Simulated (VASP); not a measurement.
The system is TlCoF3.

```
Tl Co F
1.0
     4.20032    0.00000    0.00000
     0.00000    4.20032    0.00000
     0.00000    0.00000    4.20032
Tl Co F
1 1 3
Direct
  0.00000 0.00000 0.00000
  0.50000 0.50000 0.50000
  0.50000 0.50000 0.00000
  0.50000 0.00000 0.50000
  0.00000 0.50000 0.50000
```

The cell comes from a database or a generator and needn't be the stable form of this composition.

```yaml
Program: VASP 6.6.1
Task: single point
Functional: PBE
Potentials_or_basis: VASP PAW PBE potentials, release 64 (Tl_d, Co, F)
Cutoff: 520 eV
k_mesh: 6 × 6 × 6
Occupations: fermi-dirac, width 0.05 eV
Spin: collinear spin, ferromagnetic start
Starting_moments: "[0.0, 2.0, 0.0, 0.0, 0.0] μB"
```

On this cell: pressure -1.1 GPa; largest force zero by symmetry; net moment 3.00 μB per cell; site moments Tl -0.00; Co +2.71; F +0.08 μB; band gap on the k mesh none (metal or under the smearing width).

The same run follows on a disturbed copy (atoms moved at random, drawn with an rms of 0.05 Å):

```
Tl Co F
1.0
     4.20032    0.00000    0.00000
     0.00000    4.20032    0.00000
     0.00000    0.00000    4.20032
Tl Co F
1 1 3
Direct
  0.00996 0.00598 0.99987
  0.49913 0.50279 0.49095
  0.49381 0.49352 0.97896
  0.50955 0.99741 0.49549
  0.99353 0.50906 0.49660
```

What changes?

The energy (extrapolated to zero smearing) moves by +4.0 meV/atom; pressure -1.0 GPa; largest force 0.321 eV/Å; net moment 3.00 μB per cell; site moments Tl -0.00; Co +2.71; F +0.08 μB; band gap on the k mesh none (metal or under the smearing width).

Forces on the atoms (eV/Å):
```
Tl  -0.063 -0.024 -0.051
Co  -0.014 -0.063 -0.092
F    0.030  0.057  0.315
F   -0.104  0.107 -0.081
F    0.151 -0.076 -0.091
```

Stress tensor (GPa, compression positive):
```
-1.01  0.01 -0.02
 0.01 -0.98 -0.02
-0.02 -0.02 -0.92
```

Caveats: a cell with one magnetic atom can't hold antiferromagnetic order, which such compounds often take; semilocal functionals often make such compounds metallic where correlation or magnetic order opens a gap, which also shifts bond lengths.

Run times: of two timed runs behind this (PBE single point; inputs of 5 atoms), the shorter took 56 s of wall time and the longer 9.7 min, on one MPI rank of AMD EPYC 9R45 (Zen 5). Launch command: `mpirun -np 1 vasp_std > vasp.out`. The hosts were shared with other jobs, which can slow a run.
